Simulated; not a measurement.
# MnRh under changes of volume

One of the cells (14.103 Å³/atom); the others are scaled copies at fixed shape and fractional positions:

```
CELL_PARAMETERS angstrom
3.04400 0.00000 0.00000
0.00000 3.04400 0.00000
0.00000 0.00000 3.04400
ATOMIC_POSITIONS crystal
Rh 0.50000 0.50000 0.50000
Mn 0.00000 0.00000 0.00000
```

| Property | Result |
| --- | --- |
| Program | unnamed code |
| Functional | r2SCAN |
| Potentials or basis | all-electron LAPW, scalar-relativistic |
| Cutoff | 277 eV (chosen from the basis error) |
| Basis error allowed | 0.001 eV/atom |
| k mesh | 9 × 9 × 9 |
| Occupations | fermi-dirac, width 0.05 eV |
| Spin | collinear spin, ferromagnetic start |
| Starting moments | [0.6, 4.0] μB |

| volume (Å³/atom) | energy over the lowest point (meV/atom) | pressure (GPa) | moment (μB per cell) |
| --- | --- | --- | --- |
| 13.257 | 13.63 | 8.6 | 4.10 |
| 13.539 | 2.92 | 3.9 | 4.10 |
| 13.821 | 0.00 | -0.2 | 4.12 |
| 14.103 | 3.87 | -3.7 | 4.14 |
| 14.385 | ? | ? | ? |
| 14.667 | 27.87 | -9.3 | 4.22 |
| 14.949 | 46.41 | -11.4 | 4.28 |

**Question.** What does the run at 14.385 Å³/atom give?

**Answer.** Energy over the lowest point 13.48 meV/atom; pressure -6.7 GPa; moment 4.17 μB per cell.

Worked out: A Birch-Murnaghan fit of order 3 (a polynomial in V^(-2/3)) to the other rows has its minimum at 13.79 Å³/atom with B0 = V·E''(V) = 189 GPa and B' = 6.7. It gives 13.43 meV/atom at 14.385 Å³/atom, against the run's 13.48, and -dE/dV = -6.9 GPa, against -6.7. A parabola through the other rows of the moment, of slope 0.144 μB per Å³/atom there, gives 4.18 μB, against the run's 4.17.

Energies are extrapolated to zero smearing.

Cost: 7 timed runs behind this (r2SCAN single point; inputs of 2 atoms) took 30 to 36 s of wall time each (median 33 s), on 2 threads of Intel Xeon Platinum 8375C (Ice Lake). Launch command: `dft run input.yaml --threads 2 --pin off --max-ram 6144MiB --backend cpu --events-out ev --progress --plain --runs-dir out`. The hosts were shared, and the program was a development build.
